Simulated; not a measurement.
## Work and stress of cleavage in AlCu₃

These are results of DFT PBEsol, scalar-relativistic, plane waves, PAW, not measurements. Cutoff 420 eV, Γ-centred 13×13×5 k-points, Gaussian smearing of 0.15 eV. No spin polarisation. Energies are free energies at this smearing, counted from the undisturbed cell; pressure is positive in compression.

Reference structure (relaxed at this level; it needn't be the usual structure):

```yaml
crystal:
  lattice:
    - [2.88347, -2.88347, 0.00000]
    - [2.88347, 0.00000, -2.88347]
    - [5.76694, 5.76694, 5.76694]
  atoms:
    - { symbol: Al, position: [0.33333, 0.33333, 0.54167] }
    - { symbol: Al, position: [0.66667, 0.66667, 0.20833] }
    - { symbol: Al, position: [0.00000, 0.00000, 0.87500] }
    - { symbol: Cu, position: [0.66667, 0.66667, 0.70833] }
    - { symbol: Cu, position: [0.00000, 0.00000, 0.37500] }
    - { symbol: Cu, position: [0.33333, 0.33333, 0.04167] }
    - { symbol: Cu, position: [0.66667, 0.66667, 0.45833] }
    - { symbol: Cu, position: [0.00000, 0.00000, 0.12500] }
    - { symbol: Cu, position: [0.33333, 0.33333, 0.79167] }
    - { symbol: Cu, position: [0.66667, 0.66667, 0.95833] }
    - { symbol: Cu, position: [0.00000, 0.00000, 0.62500] }
    - { symbol: Cu, position: [0.33333, 0.33333, 0.29167] }
```

The cut lies on the cell's a–b face, a (1 1 1) plane (indices in the standard cell, whose axes needn't be the Cartesian ones shown) of area 14.40 Å², between layers 0.83 Å apart. Vector c is lengthened by d along the normal with the atoms' Cartesian places fixed: one unrelaxed cut a cell. The traction is positive where the two halves pull on each other.

```csv
d (Å),energy (J/m²),traction (GPa)
0.00,0.00,0.3
0.50,0.80,23.2
1.00,1.96,21.8
2.00,3.53,9.5
3.00,4.08,2.7
6.00,4.25,0.0
```

What are the work of separation and the cleavage stress, and do they fit the universal binding curve?

The energy levels off near W ≈ 4.25 J/m² (the traction is down to 0.0 GPa), the energy of the two unrelaxed faces, 2.12 J/m² each on average. The largest sampled traction is 23.2 GPa at d = 0.50 Å, and a parabola through it and its two neighbours peaks at σ_max ≈ 25.6 GPa, d ≈ 0.72 Å. The curve E = W[1 − (1 + d/ℓ)exp(−d/ℓ)] peaks in traction at d = ℓ with σ_max = W/(eℓ); with 1 J/m² per Å = 10 GPa this W and σ_max give ℓ = 0.61 Å. A parabola through that curve at the same three d peaks at 0.70 Å, against 0.72 Å here, a fair fit. Real crystals break at far lower stress, because cracks concentrate it, and on the plane of lowest W, which needn't be this one.

The cut is rigid; relaxing the faces lowers these energies and usually the stresses.

In a metal these slopes depend on the k mesh and the smearing.

Cost: 6 runs of about 17 core-minutes in all, on Intel Xeon Platinum 8488C (Sapphire Rapids) (shared hosts).